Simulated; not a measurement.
## CaF$_{2}$: two-dimensional strain map

All numbers below come from DFT r2SCAN, scalar-relativistic, plane waves, PAW. Cutoff 500 eV, Γ-centred 8×8×8 k-points, Gaussian smearing of 0.05 eV. No spin polarisation. Energies are free energies at this smearing, counted from the undisturbed cell; pressure is positive in compression.

Reference structure (as given, not relaxed at this level; it stands at -1.1 GPa):

```
Ca F
1.0
     0.00000    2.73125    2.73125
     2.73125    0.00000    2.73125
     2.73125    2.73125    0.00000
Ca F
1 2
Direct
  0.00000 0.00000 0.00000
  0.25000 0.25000 0.25000
  0.75000 0.75000 0.75000
```

The cell is strained by p along both x and y and by q along z, fractional coordinates fixed. Points are written (p, q).

Energy above the undisturbed cell in meV/atom (a dash: not computed):

```csv
p \ q,-0.080,-0.040,0.000,0.040,0.080
-0.080,257.3,173.1,124.5,106.3,114.6
-0.040,104.4,48.8,24.0,25.0,?
0.000,?,8.1,0.0,14.4,?
0.040,?,30.4,33.5,56.6,96.5
0.080,112.1,99.8,110.0,138.2,181.5
```

Q: Fill in the withheld energies.

A: (-0.040, 0.080): 48.4; (0.000, -0.080): 43.4; (0.000, 0.080): 48.0; (0.040, -0.080): 51.8.

Time and hardware: 25 of the runs behind this (r2SCAN single point; inputs of 3 atoms) took 2.6 to 12 s of wall time each (median 9.8 s), on one thread of Arm Neoverse V2 or Intel Xeon at 2.5 GHz (Skylake/Cascade Lake). The hosts were shared, so the times are rough. The program was a development build.
